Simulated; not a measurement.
## ThSb under changes of volume

One of the cells (32.155 Å³/atom); the others are scaled copies at fixed shape and fractional positions:

```xyz
2
Lattice="0.0000 3.1799 3.1799 3.1799 0.0000 3.1799 3.1799 3.1799 0.0000" Properties=species:S:1:pos:R:3 pbc="T T T"
Th   -0.0178    0.0010    0.0022
Sb    3.1753    3.1847    3.1645
```

| Quantity | Value |
| --- | --- |
| Program | unnamed code |
| Functional | RPBE |
| Potentials or basis | built-in PAW |
| Cutoff | 420 eV (not typed: the program's choice for these potentials) |
| k mesh | 7 × 7 × 7 |
| Occupations | tetrahedron |
| Spin | no spin polarisation |

```tsv
volume (Å³/atom)	energy over the lowest point (meV/atom)	pressure (GPa)	largest force (eV/Å)
30.264	58.85	7.6	0.193
30.894	33.02	5.5	0.182
31.525	15.11	3.6	0.172
32.155	?	?	?
32.786	0.00	0.3	0.152
33.416	1.45	-1.1	0.143
```

Task: What does the run at 32.155 Å³/atom give?

Result: Energy over the lowest point 4.34 meV/atom; pressure 1.9 GPa; largest force 0.162 eV/Å.

Worked out: A Birch-Murnaghan fit of order 3 (a polynomial in V^(-2/3)) to the other rows has its minimum at 32.93 Å³/atom with B0 = V·E''(V) = 75 GPa and B' = 4.5 at fixed shape and positions, which overstates the stiffness. It gives 4.35 meV/atom at 32.155 Å³/atom, against the run's 4.34, and -dE/dV = 1.9 GPa, against 1.9.

Energies are extrapolated to zero smearing.

Caveats: the PAW data sets come from PBE, with cores solved anew for the run's functional, which leaves a small shift of forces and pressure; with tetrahedron occupations forces and stress needn't match the slope of the energy.

Time and hardware: 6 timed runs behind this (RPBE single point; inputs of 2 atoms) took 7 to 8.4 s of wall time each (median 7.3 s), on 2 threads of Arm Neoverse V2. Launch command: `dft run input.yaml --threads 2 --pin off --max-ram 5632MiB --backend cpu --events-out ev --progress --plain --runs-dir out`. The hosts were shared, and the program was a development build.
